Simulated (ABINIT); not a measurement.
# InAg (P1) in ABINIT: single point with LDA

Aim: the single point of InAg with LDA.

Program: ABINIT 10.8.3 (patched build). These are calculated values, not measurements. Logs are shortened: lines on timing, memory, paths and dates and some standing lists are left out, and cuts for length are marked. The log counts tension as positive stress, the text compression.

**1. The cell of the first run**

The typed cell holds 2 atoms: a = 3.583 Å, b = 3.715 Å, c = 3.322 Å, α = 84.97°, β = 93.91°, γ = 95.31°.

The cell comes from a database or a generator and needn't be the stable form of this composition.

**2. Single point, LDA, spin-orbit coupling, no magnetisation (cell strained at random)**

Contents of run.abi:

```
# Pseudopotentials
pp_dirpath "./"
pseudos "In.hgh, Ag.hgh"

# Structure
acell 3*1.0 Angstrom
rprim
     3.5767690000    -0.1674350000    -0.1164680000
    -0.1660070000     3.7076510000     0.1560570000
    -0.1118530000     0.1474240000     3.3167240000
ntypat 2
znucl 49 47
natom 2
typat 1 2
xred
     0.5015355600     0.5057081200     0.4921356500
     0.9984644400     0.9942918800     0.0078643500
chkprim 0
chksymtnons 0
tolsym 1.0e-6

# Plane-wave basis
ecut 14.0

# k points
kptopt 1
ngkpt 5 5 6
nshiftk 1
shiftk 0.0 0.0 0.0

# Exchange and correlation
ixc 7

# Bands and occupations
nband 12
occopt 3
tsmear 0.05 eV

# Spin
nspinor 2
nspden 1
so_psp 2*1

# SCF cycle
nstep 100
tolvrs 1.0e-10

# Output
iomode 3
prtwf 0
prteig 0
prtebands 0
prtden 1
prtvha 1
prtvclmb 1
prtpot 1
```

Potentials or basis: HGH LDA.

The run is started by

```sh
$ abinit run.abi > log 2>&1
```

run.abo:

```text
.Version 10.8.3 of ABINIT
 Symmetries : space group P1 (#  1); Bravais aP (primitive triclinic)
================================================================================
 Values of the parameters that define the memory need of the present run
     intxc =       0    ionmov =       0      iscf =       7    lmnmax =       9
     lnmax =       9     mgfft =      24  mpssoang =       5    mqgrid =    3001
     natom =       2  nloc_mem =       1    nspden =       1   nspinor =       2
    nsppol =       1      nsym =       1    n1xccc =       0    ntypat =       2
    occopt =       3   xclevel =       1
       mpw =         749          nfft =       13824          nkpt =          76
================================================================================
================================================================================

--------------------------------------------------------------------------------
------------- Echo of variables that govern the present computation ------------
--------------------------------------------------------------------------------
 -outvars: echo values of preprocessed input variables --------
            acell      1.8897261259E+00  1.8897261259E+00  1.8897261259E+00 Bohr
              amu      1.14820000E+02  1.07868200E+02
          chkprim           0
      chksymtnons           0
             ecut      1.40000000E+01 Hartree
                       outvar_i_n : Printing only first  50 k-points.
              ixc           7
                       outvar_i_n : Printing only first  50 k-points.
         kptrlatt        5    0    0      0    5    0      0    0    6
          kptrlen      3.38504702E+01
            natom           2
            nband          12
            ngfft          24      24      24
             nkpt          76
          nspinor           2
            nstep         100
             nsym           1
           ntypat           2
                       prtocc : prtvol=0, do not print more k-points.
           occopt           3
        prtebands           0
           prteig           0
           prtpot           1
         prtvclmb           1
           prtvha           1
            prtwf           0
            rprim      3.5767690000E+00 -1.6743500000E-01 -1.1646800000E-01
                      -1.6600700000E-01  3.7076510000E+00  1.5605700000E-01
                      -1.1185300000E-01  1.4742400000E-01  3.3167240000E+00
          spgroup           1
           tolsym      1.00000000E-06
           tolvrs      1.00000000E-10
           tsmear      1.83746611E-03 Hartree
            typat      1  2
                       outvars : Printing only first  50 k-points.
           xangst      1.6548789067E+00  1.8635672164E+00  1.6527845701E+00
                       3.4053375933E+00  3.5204687836E+00  6.4960929909E-02
            xcart      3.1272679051E+00  3.5216316562E+00  3.1233101826E+00
                       6.4351554177E+00  6.6527218358E+00  1.2275836641E-01
             xred      5.0153556000E-01  5.0570812000E-01  4.9213565000E-01
                       9.9846444000E-01  9.9429188000E-01  7.8643500000E-03
            znucl       49.00000   47.00000

================================================================================

 chkinp: Checking input parameters for consistency.

================================================================================
== DATASET  1 ==================================================================

--- !DatasetInfo
iteration_state: {dtset: 1, }
dimensions: {natom: 2, nkpt: 76, mband: 12, nsppol: 1, nspinor: 2, nspden: 1, mpw: 749, }
cutoff_energies: {ecut:  14.0, pawecutdg:  -1.0, }
electrons: {nelect:   4.00000000E+00, charge:   0.00000000E+00, occopt:   3.00000000E+00, tsmear:   1.83746611E-03, }
meta: {optdriver: 0, ionmov: 0, optcell: 0, iscf: 7, paral_kgb: 0, }
...

 Exchange-correlation functional for the present dataset will be:
  LDA: Perdew-Wang 92 LSD fit to Ceperley-Alder data - ixc=7
  J.P.Perdew and Y.Wang, PRB 45, 13244 (1992)

 Real(R)+Recip(G) space primitive vectors, cartesian coordinates (Bohr,Bohr^-1):
 R(1)=  6.7591138 -0.3164063 -0.2200926  G(1)=  0.1484038  0.0064461  0.0047182
 R(2)= -0.3137078  7.0064450  0.2949050  G(2)=  0.0065068  0.1432759 -0.0061490
 R(3)= -0.2113715  0.2785910  6.2677000  G(3)=  0.0049051 -0.0065150  0.1600032
 Unit cell volume ucvol=  2.9535729E+02 bohr^3
 Angles (23,13,12)=  8.49659979E+01  9.39077440E+01  9.53149869E+01 degrees

 getcut: wavevector=  0.0000  0.0000  0.0000  ngfft=  24  24  24
         ecut(hartree)=     14.000   => boxcut(ratio)=   2.02993

--- Pseudopotential description ------------------------------------------------
- pspini: atom type   1  psp file is ./In.hgh
    3    1    2    0      2001   0.00000      pspcod,pspxc,lmax,lloc,mmax,r2well

 pspatm : COMMENT -
  the projectors are not normalized,
  so that the KB energies are not consistent with
  definition in PRB44, 8503 (1991).
  However, this does not influence the results obtained hereafter.

- pspini: atom type   2  psp file is ./Ag.hgh
    3    1    2    0      2001   0.00000      pspcod,pspxc,lmax,lloc,mmax,r2well

 pspatm : COMMENT -
  the projectors are not normalized,
  so that the KB energies are not consistent with
  definition in PRB44, 8503 (1991).
  However, this does not influence the results obtained hereafter.

   3.85451896E+01                                ecore*ucvol(ha*bohr**3)
--------------------------------------------------------------------------------

================================================================================

--- !BeginCycle
iteration_state: {dtset: 1, }
solver: {iscf: 7, nstep: 100, nline: 4, wfoptalg: 0, }
tolerances: {tolvrs: 1.00E-10, }
...

     iter   Etot(hartree)      deltaE(h)  residm     vres2
 ETOT  1  -2.5397921878263    -2.540E+00 9.899E-03 3.728E+00
 ETOT  2  -2.5418374333489    -2.045E-03 1.048E-02 2.133E-01
 ETOT  3  -2.5418717144732    -3.428E-05 8.963E-04 4.456E-03
 ETOT  4  -2.5418732536700    -1.539E-06 1.037E-04 2.218E-05
 ETOT  5  -2.5418732609613    -7.291E-09 1.726E-05 3.881E-07
 ETOT  6  -2.5418732610681    -1.068E-10 9.978E-06 1.257E-08
 ETOT  7  -2.5418732610710    -2.906E-12 1.131E-06 2.581E-10
 ETOT  8  -2.5418732610711    -5.462E-14 1.367E-06 2.838E-12

 At SCF step    8       vres2   =  2.84E-12 < tolvrs=  1.00E-10 =>converged.

 Cartesian components of stress tensor (hartree/bohr^3)
  sigma(1 1)=  1.04799525E-03  sigma(3 2)= -2.82276165E-05
  sigma(2 2)=  9.58195985E-04  sigma(3 1)= -1.08186644E-05
  sigma(3 3)=  8.33525716E-04  sigma(2 1)=  6.76336961E-05

--- !ResultsGS
iteration_state: {dtset: 1, }
comment   : Summary of ground state results
lattice_vectors:
- [  6.7591138,  -0.3164063,  -0.2200926, ]
- [ -0.3137078,   7.0064450,   0.2949050, ]
- [ -0.2113715,   0.2785910,   6.2677000, ]
lattice_lengths: [   6.77009,    7.01966,    6.27745, ]
lattice_angles: [ 84.966,  93.908,  95.315, ] # degrees, (23, 13, 12)
lattice_volume:   2.9535729E+02
convergence: {deltae: -5.462E-14, res2:  2.838E-12, residm:  1.367E-06, diffor: null, }
etotal    :  -2.54187326E+00
entropy   :   0.00000000E+00
fermie    :   3.28459087E-02
cartesian_stress_tensor: # hartree/bohr^3
- [  1.04799525E-03,   6.76336961E-05,  -1.08186644E-05, ]
- [  6.76336961E-05,   9.58195985E-04,  -2.82276165E-05, ]
- [ -1.08186644E-05,  -2.82276165E-05,   8.33525716E-04, ]
pressure_GPa:  -2.7849E+01
xred      :
- [  5.0154E-01,   5.0571E-01,   4.9214E-01, In]
- [  9.9846E-01,   9.9429E-01,   7.8644E-03, Ag]
cartesian_forces: # hartree/bohr
- [  8.82467313E-05,   6.13326235E-04,  -1.64207715E-04, ]
- [ -8.82467313E-05,  -6.13326235E-04,   1.64207715E-04, ]
force_length_stats: {min:   6.41030989E-04, max:   6.41030989E-04, mean:   6.41030989E-04, }
...

 Integrated electronic density in atomic spheres:
 ------------------------------------------------
 Atom  Sphere_radius  Integrated_density
    1        2.00000          0.60360736
    2        2.00000          0.22416017
================================================================================

 ----iterations are completed or convergence reached----

 Mean square residual over all n,k,spin=   25.709E-10; max=  13.673E-07
 reduced coordinates (array xred) for    2 atoms
       0.501535560000      0.505708120000      0.492135650000
       0.998464440000      0.994291880000      0.007864350000
 rms dE/dt=  2.5020E-03; max dE/dt=  4.2212E-03; dE/dt below (all hartree)
    1      -0.000438546969     -0.004221046839      0.000876977535
    2       0.000438553686      0.004221207457     -0.000877003224

 cartesian coordinates (angstrom) at end:
    1      1.65487890666935     1.86356721640312     1.65278457009136
    2      3.40533759333065     3.52046878359688     0.06496092990864

 cartesian forces (hartree/bohr) at end:
    1      0.00008824673129     0.00061332623482    -0.00016420771460
    2     -0.00008824673129    -0.00061332623482     0.00016420771460
 frms,max,avg= 3.7009941E-04 6.1332623E-04  -9.580E-10 -1.161E-08  2.533E-09 h/b

 cartesian forces (eV/Angstrom) at end:
    1      0.00453782937396     0.03153850305351    -0.00844390018596
    2     -0.00453782937396    -0.03153850305351     0.00844390018596
 frms,max,avg= 1.9031277E-02 3.1538503E-02  -4.926E-08 -5.971E-07  1.303E-07 e/A
 length scales=  1.889726125908  1.889726125908  1.889726125908 bohr
              =  1.000000000000  1.000000000000  1.000000000000 angstroms
 Fermi (or HOMO) energy (hartree) =   0.03285   Average Vxc (hartree)=  -0.27602
 Eigenvalues (hartree) for nkpt=  76  k points:
 kpt#   1, nband= 12, wtk=  0.00667, kpt=  0.0000  0.0000  0.0000 (reduced coord)
  -0.28596   -0.28596    0.13758    0.13758    0.18182    0.18182    0.24355    0.24355
   0.25972    0.25972    0.29493    0.29493
      occupation numbers for kpt#   1
   1.00000    1.00000    0.00000    0.00000    0.00000    0.00000    0.00000    0.00000
   0.00000    0.00000    0.00000    0.00000
 prteigrs : prtvol=0 or 1, do not print more k-points.

--- !EnergyTerms
iteration_state     : {dtset: 1, }
comment             : Components of total free energy in Hartree
kinetic             :  8.40719554216832E-01
hartree             :  3.26390896488857E-02
xc                  : -8.84860877637223E-01
Ewald energy        : -2.48604851342950E+00
psp_core            :  1.30503600946613E-01
local_psp           : -2.13720597863854E-02
non_local_psp       : -1.53299248703669E-01
internal            : -2.54171845474445E+00
'-kT*entropy'       : -1.54806326618670E-04
total_energy        : -2.54187326107107E+00
total_energy_eV     : -6.91678950953361E+01
band_energy         : -4.20557556763311E-01
...

 Cartesian components of stress tensor (hartree/bohr^3)
  sigma(1 1)=  1.04799525E-03  sigma(3 2)= -2.82276165E-05
  sigma(2 2)=  9.58195985E-04  sigma(3 1)= -1.08186644E-05
  sigma(3 3)=  8.33525716E-04  sigma(2 1)=  6.76336961E-05

-Cartesian components of stress tensor (GPa)         [Pressure= -2.7849E+01 GPa]
- sigma(1 1)=  3.08330849E+01  sigma(3 2)= -8.30485151E-01
- sigma(2 2)=  2.81910992E+01  sigma(3 1)= -3.18296096E-01
- sigma(3 3)=  2.45231732E+01  sigma(2 1)=  1.98985204E+00

== END DATASET(S) ==============================================================
================================================================================

 -outvars: echo values of variables after computation  --------
            acell      1.8897261259E+00  1.8897261259E+00  1.8897261259E+00 Bohr
           etotal     -2.5418732611E+00
            fcart      8.8246731288E-05  6.1332623482E-04 -1.6420771460E-04
                      -8.8246731288E-05 -6.1332623482E-04  1.6420771460E-04
            rprim      3.5767690000E+00 -1.6743500000E-01 -1.1646800000E-01
                      -1.6600700000E-01  3.7076510000E+00  1.5605700000E-01
                      -1.1185300000E-01  1.4742400000E-01  3.3167240000E+00
           strten      1.0479952544E-03  9.5819598480E-04  8.3352571645E-04
                      -2.8227616542E-05 -1.0818664402E-05  6.7633696069E-05
           xangst      1.6548789067E+00  1.8635672164E+00  1.6527845701E+00
                       3.4053375933E+00  3.5204687836E+00  6.4960929909E-02
             xred      5.0153556000E-01  5.0570812000E-01  4.9213565000E-01
                       9.9846444000E-01  9.9429188000E-01  7.8643500000E-03
 Calculation completed.
```

Wall time 43 s (1 thread of Intel Xeon Platinum 8259CL at 2.50GHz (Skylake/Cascade Lake), shared host); peak memory 0.07 GiB.

What came out:

```yaml
Free_energy: -69.1679 eV
Pressure: -27.8 GPa
Largest_force: 0.033 eV/Å
Band_gap_on_the_k_mesh: none (metal or under the smearing width)
Valence_electrons_inside_the_program's_atomic_spheres: In 0.60; Ag 0.22
```

Forces on the atoms (eV/Å):
```
In   0.005  0.032 -0.008
Ag  -0.005 -0.032  0.008
```

Levels at points of the mesh, in eV from the Fermi level:
| k point | band 1 | band 2 | band 3 | band 4 | band 5 | band 6 | band 7 | band 8 |
| --- | --- | --- | --- | --- | --- | --- | --- | --- |
| (0.00, 0.00, 0.00) | -8.68 | -8.68 | 2.85 | 2.85 | 4.05 | 4.05 | 5.73 | 5.73 |
| (0.00, 0.00, 0.50) | -5.81 | -5.81 | -4.08 | -4.08 | 5.81 | 5.81 | 6.89 | 6.89 |

Caveat: HGH potentials are hard and often keep d shells in the core, so these values are rough.
